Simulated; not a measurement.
## PdAu3: what symmetry allows forces and stress to be

```yaml
crystal:
  lattice:
    - [-2.00385, 2.00385, 3.78751]
    - [2.00385, -2.00385, 3.78751]
    - [2.00385, 2.00385, -3.78751]
  atoms:
    - { symbol: Pd, position: [0.00884, 0.00884, 0.00000] }
    - { symbol: Au, position: [0.75153, 0.25153, 0.50000] }
    - { symbol: Au, position: [0.25153, 0.75153, 0.50000] }
    - { symbol: Au, position: [0.48809, 0.48809, 0.00000] }
```

Theory: DFT PBEsol, scalar-relativistic, plane waves, PAW.

Plane waves to 420 eV, a k mesh through Γ of 14×14×14 on the computed 4-atom cell and Gaussian smearing (0.10 eV); no spin polarisation.

This distorted cell has space group I4mm, with 8 operations.

Without a calculation: in which directions can each atom feel a force?

A force must be left unchanged by every operation that keeps its atom in place, so it lies in the space that those operations leave fixed. Atoms that the group maps onto each other feel forces of one size.
| atom | site symmetry | operations at the site | equivalent to atom | allowed force (Cartesian) |
| --- | --- | --- | --- | --- |
| Pd1 | 4mm | 8 | 1 | along (0.00, 0.00, 1.00) |
| Au2 | 2mm. | 4 | 2 | along (0.00, 0.00, 1.00) |
| Au3 | 2mm. | 4 | 2 | along (0.00, 0.00, 1.00) |
| Au4 | 4mm | 8 | 4 | along (0.00, 0.00, 1.00) |

That leaves 3 independent force components of 12, tied by 1 condition that the forces sum to zero, so 2 remain. A relaxation in this cell that keeps the symmetry moves the atoms in these directions alone.

And the stress tensor?

It must be invariant under the point group, which leaves 2 independent components: yz, xz, xy vanish; xx = yy.

Do the computed values obey this?

Yes. Forces (eV/Å):
```
Pd1  0.000  0.000 -0.503
Au2  0.000  0.000 -0.422
Au3  0.000  0.000 -0.422
Au4  0.000  0.000  1.346
```

Stress (GPa, compression positive, xx yy zz yz xz xy): 16.49 16.49 17.77 0.00 0.00 0.00. The program imposes the same operations on density, forces and stress, so this confirms the analysis and is no independent test of the calculation.

Spin–orbit coupling is left out, which can shift energies with elements as heavy as these.

Timing: the PBEsol single point behind this (4 atoms in its input) needed 27 s on one thread (processor not recorded). The program was a development build.
